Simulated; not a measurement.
**Ca$_{3}$BN$_{3}$, a database entry at a rescaled volume**

```yaml
crystal:
  lattice:
    - [3.56935, 0.00000, 0.00000]
    - [0.00000, 3.56935, 0.00000]
    - [0.00000, 0.00000, 8.25977]
  atoms:
    - { symbol: N, position: [0.00000, 0.00000, 0.33540] }
    - { symbol: N, position: [0.00000, 0.00000, 0.66460] }
    - { symbol: Ca, position: [0.50000, 0.50000, 0.27780] }
    - { symbol: Ca, position: [0.50000, 0.50000, 0.72220] }
    - { symbol: N, position: [0.50000, 0.50000, 0.00000] }
    - { symbol: Ca, position: [0.00000, 0.00000, 0.00000] }
    - { symbol: B, position: [0.00000, 0.00000, 0.50000] }
```

The numbers come from plane-wave PAW DFT: r2SCAN, no spin polarisation, 500 eV, 7×7×3 Γ-centred k points, fermi-dirac occupations (width 0.1 eV). Nothing was relaxed.

Task: Which element gives electrons and which takes them?

Result: Bader charges in e: Ca +1.46, B +2.06, N -2.22 to -2.00. In the mean B gives up most and N takes most.

Task: Is the cell too large or too small?

Result: The pressure is -3.3 GPa (compression positive), so with the atoms held at these fractions the cell would first shrink. The principal stresses -5.8, -2.0, -2.0 GPa differ, so its shape would change too.

Task: Is it stable against the elements?

Result: -1.26 eV an atom against the elements' usual phases (free molecules for gases, crystals otherwise, with no correction for O₂ or N₂), so it is bound against them; other compounds may still compete. Relaxing would lower it.

Task: Where is the largest force?

Result: The largest is on N1 (and as large on other atoms): 0.57 eV/Å, components (0.00, 0.00, 0.57). It makes 0° with the line to a nearest neighbour, B7 at 1.36 Å, pointing towards it.

Task: Is there a gap, and of what kind?

Result: The gap is 0.71 eV, indirect (the least direct gap found is 0.72 eV). A semilocal functional usually gives too small a gap.

Origin: a database entry at a rescaled volume.

The run behind this (7 atoms in its input) took 41 s of wall time on one thread (processor not recorded). The program was a development build.
